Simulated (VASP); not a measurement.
LaH2: equation of state with PBE

Crystal: LaH2.

```xyz
3
Lattice="0.0000 2.8335 2.8335 2.8335 0.0000 2.8335 2.8335 2.8335 0.0000" Properties=species:S:1:pos:R:3 pbc="T T T"
La    0.0000    0.0000    0.0000
H     4.2502    4.2502    4.2502
H     1.4167    1.4167    1.4167
```

```json
{"Program": "VASP 6.6.1", "Task": "equation of state", "Functional": "PBE", "Potentials or basis": "VASP PAW PBE potentials, release 64 (La, H)", "Cutoff": "520 eV", "k mesh": "8 × 8 × 8", "Occupations": "fermi-dirac, width 0.05 eV", "Spin": "no spin polarisation", "Further INCAR settings": "ALGO = Normal; EDIFF = 1e-07; NBANDS = 14"}
```

| Item | Value |
| --- | --- |
| Equilibrium volume | 15.10 Å³/atom |
| Bulk modulus | 62 GPa |
| Pressure derivative of the bulk modulus | 3.7 |

Energy against volume, from the lowest point:
| volume (Å³/atom) | energy (meV/atom) |
| --- | --- |
| 14.256 | 10.03 |
| 14.560 | 3.97 |
| 14.863 | 0.70 |
| 15.166 | 0.00 |
| 15.470 | 1.63 |
| 15.773 | 5.37 |
| 16.076 | 11.03 |

All runs of the series together: 3.3 min on 1 thread of Intel(R) Xeon(R) Platinum 8488C (Sapphire Rapids), on a shared host.

Spin-orbit coupling is left out, which matters for the levels of La.
